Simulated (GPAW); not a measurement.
Runs of GPAW 26.7.0 on TiTe2. The structure is trigonal, space group P-3m1 (No. 164). The conventional cell has a = 3.777 Å, b = 3.777 Å, c = 6.498 Å, α = 90.00°, β = 90.00°, γ = 120.00°. Te (site symmetry 3m) is surrounded by 3 Ti at 2.77 Å. Ti (site symmetry -3m) has 6 Te at 2.77 Å as nearest neighbours. 

| task | level | potentials or basis | cell | k mesh | optimizer | fmax | max steps | convergence | band path | gap on the mesh (eV) | pressure (GPa) | relaxed volume (Å³/atom) | largest force (eV/Å) |
| --- | --- | --- | --- | --- | --- | --- | --- | --- | --- | --- | --- | --- | --- |
| relaxation of cell and atoms | PBEsol+D3(BJ) | PAW data sets generated in the run's folder for this functional, pw | relaxed | 7 × 7 × 4 | BFGS | 0.02 eV/Å | 60 | density=1e-05 forces=0.0001 | - | none | 0.0 | (b) | 0.01 |
| single point | PBE | GPAW PAW data sets (gpaw-data 1.2.1), pw | as given | 8 × 8 × 4 | - | - | - | - | - | none | 0.6 | - | 0.01 |
| band structure | LDA | PAW data sets generated in the run's folder for this functional, pw | as given | 6 × 6 × 3 | - | - | - | - | GMKGALHA,LM,KH | - | (a) | - | 0.38 |
| relaxation of cell and atoms | PBEsol+D3 | PAW data sets generated in the run's folder for this functional, pw | relaxed | 7 × 7 × 4 | BFGS | 0.02 eV/Å | 60 | density=1e-05 forces=0.0001 | - | none | 0.0 | 24.41 | - |

Alike in all rows: no spin polarisation; cutoff (eV) 600; smearing fermi-dirac 0.05 eV.

Task: Fill in the values left out.

Result: (a) -4.6; (b) 23.33.

Caveats: the real-space grid changes only in steps as the cell moves (some runs); this functional lacks dispersion, which binds the layers, so the pressure and a relaxed spacing across them are unreliable (some runs).

A k mesh can miss the band edges, and the runs leave out spin-orbit coupling on Te.

A gap of «none» marks a metal or a gap under the smearing width.

Not every run made on this cell is shown here.

Wall times with 3 atoms in the input: PBE single point, 50 s; LDA band structure, 2 min; PBEsol+D3 cell relaxation, 4.1 min; PBEsol+D3(BJ) cell relaxation, 5.3 min. They ran on one thread of Arm Neoverse V1 or Intel Xeon Platinum 8488C (Sapphire Rapids). Each time covers all that its run computed. The hosts were shared with other jobs, which can slow a run.
